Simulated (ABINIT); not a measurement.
The system is Li2Se.

```
Se Li
1.0
     0.00000    3.00250    3.00250
     3.00250    0.00000    3.00250
     3.00250    3.00250    0.00000
Se Li
1 2
Cartesian
  0.0000 0.0000 0.0000
  4.5038 4.5038 4.5038
  1.5012 1.5012 1.5012
```

| Item | Value |
| --- | --- |
| Program | ABINIT 10.8.3 (patched build) |
| Task | single point |
| Functional | PBEsol |
| Potentials or basis | PseudoDojo NC SR PBEsol v0.4.1 standard |
| Cutoff | 1170 eV |
| k mesh | 8 × 8 × 8 |
| Occupations | fermi-dirac, width 0.05 eV |
| Spin | no spin polarisation |

On this cell: pressure -1.0 GPa; largest force zero by symmetry; band gap on the k mesh 2.84 eV, indirect (least direct gap 3.23 eV).

The same run follows on a disturbed copy (atoms moved at random, drawn with an rms of 0.05 Å):

```
Se Li
1.0
     0.00000    3.00250    3.00250
     3.00250    0.00000    3.00250
     3.00250    3.00250    0.00000
Se Li
1 2
Direct
  0.99757 0.99080 0.00374
  0.75222 0.75467 0.74806
  0.25245 0.24241 0.26134
```

Question: What changes?

Answer: The energy moves by +1.9 meV/atom; pressure -1.0 GPa; largest force 0.151 eV/Å; band gap on the k mesh 2.80 eV, indirect (least direct gap 3.20 eV).

Forces on the atoms (eV/Å):
```
Se   0.079  0.060  0.114
Li  -0.037  0.024 -0.112
Li  -0.042 -0.084 -0.002
```

Stress tensor (GPa, compression positive):
```
-0.97  0.13 -0.10
 0.13 -0.95  0.01
-0.10  0.01 -0.97
```

A k mesh can miss the band edges.

Timing: of two timed runs behind this (PBEsol single point; inputs of 3 atoms), the shorter took 24 s of wall time and the longer 3.3 min, on 4 MPI ranks of AMD EPYC 7R43 (Zen 3). Launch command: `mpirun --bind-to none -np 4 abinit run.abi > log 2>&1`. The hosts were shared, so the times are rough.
